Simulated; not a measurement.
**Straining Ti₂Pd**

Theory: DFT PBE, scalar-relativistic, plane waves, PAW. Settings: 420 eV cutoff, 12×12×4 k-mesh, Gaussian smearing of 0.10 eV, no spin polarisation.

The relaxed crystal:

```yaml
crystal:
  lattice:
    - [3.12218, 0.00000, 0.00000]
    - [0.00000, 3.12218, 0.00000]
    - [0.00000, 0.00000, 9.97138]
  atoms:
    - { symbol: Ti, position: [0.00000, 0.00000, 0.33559] }
    - { symbol: Ti, position: [0.50000, 0.50000, 0.16441] }
    - { symbol: Ti, position: [0.50000, 0.50000, 0.83559] }
    - { symbol: Ti, position: [0.00000, 0.00000, 0.66441] }
    - { symbol: Pd, position: [0.00000, 0.00000, 0.00000] }
    - { symbol: Pd, position: [0.50000, 0.50000, 0.50000] }
```

Deformation: biaxial strain in the a-b plane, with the length and tilt of c and the atoms relaxed, all within the symmetry that the strain leaves. Energies are extrapolated to zero smearing.

| strain (%) | ΔE (meV/atom) | a (Å) | b (Å) | c (Å) |
| --- | --- | --- | --- | --- |
| -3.0 | 10.1 | 3.029 | 3.029 | 10.514 |
| -2.0 | 4.8 | 3.060 | 3.060 | 10.302 |
| -1.0 | 1.2 | 3.091 | 3.091 | 10.129 |
| +0.0 | 0.0 | 3.122 | 3.122 | 9.971 |
| +1.0 | 1.6 | 3.153 | 3.153 | 9.843 |
| +2.0 | 6.5 | 3.185 | 3.185 | 9.727 |

(1) What stiffness (1/V) d²E/dε² at zero strain does a cubic fit over all points give?

(2) How does the free axis c answer a small strain?

## Answers

(1) A cubic fit gives (1/V) d²E/dε² = 280 GPa at zero strain (twice the biaxial modulus).

(2) Between the innermost points its strain is -1.44 times the applied one.

Wall-clock times with 6 atoms in the input, where recorded: PBE single point, 18 s; PBE cell relaxation (5 runs), 86 s to 1.9 min each. They ran on one thread (processor not recorded). This isn't a like-for-like benchmark. The program was a development build.
